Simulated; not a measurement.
The system is HfBrN.

```
CELL_PARAMETERS angstrom
3.56090 0.00000 0.00000
0.00000 4.11650 0.00000
0.00000 0.00000 8.64400
ATOMIC_POSITIONS crystal
Hf 0.50000 0.00000 0.90000
Hf 0.00000 0.50000 0.10000
Br 0.00000 0.00000 0.66070
Br 0.50000 0.50000 0.33930
N 0.00000 0.00000 0.04100
N 0.50000 0.50000 0.95900
```

* Program: an electronic-structure code
* Task: single point
* Functional: PBE
* Potentials or basis: built-in PAW
* Cutoff: 420 eV (not typed: the program's choice for these potentials)
* k mesh: 8 × 7 × 3
* Occupations: fermi-dirac, width 0.05 eV
* Spin: no spin polarisation

On this cell: pressure 1.7 GPa; largest force 0.386 eV/Å; band gap on the k mesh 2.08 eV, direct.

The same run follows on a disturbed copy (atoms moved at random, drawn with an rms of 0.05 Å):

```xyz
6
Lattice="3.5609 0.0000 0.0000 0.0000 4.1165 0.0000 0.0000 0.0000 8.6440" Properties=species:S:1:pos:R:3 pbc="T T T"
Hf    1.7977    0.0650    7.7151
Hf    0.0253    2.0956    0.8672
Br   -0.0157   -0.0302    5.7115
Br    1.7290    2.0306    2.9110
N    -0.0049    0.0129    0.3696
N     1.7792    2.1024    8.3053
```

Question: What changes?

Answer: The energy moves by +16.9 meV/atom; pressure 1.4 GPa; largest force 1.867 eV/Å; band gap on the k mesh 2.20 eV, direct.

Forces in eV/Å, atoms in the order of the input:
```
Hf  -0.091 -0.333  1.835
Hf  -0.229 -0.114 -0.389
Br   0.067  0.044 -0.528
Br   0.171  0.027  0.360
N    0.045  0.520 -1.022
N    0.037 -0.144 -0.254
```

Stress tensor (GPa, compression positive):
```
 1.09 -0.04  0.18
-0.04  1.07  0.50
 0.18  0.50  1.92
```

Caveats: odd divisions of the mesh miss points on the zone boundary, where band edges often lie, so the gap on the mesh can be too wide; spin-orbit coupling is left out, which moves the levels of the heavy elements.

A k mesh can miss the band edges.

Of two timed runs behind this (PBE single point; inputs of 6 atoms), the shorter took 7.5 s of wall time and the longer 29 s, on 2 threads of Arm Neoverse V1. Launch command: `dft run input.yaml --threads 2 --pin off --max-ram 5120MiB --backend cpu --events-out ev --progress --plain --runs-dir out`. The hosts were shared, and the program was a development build.
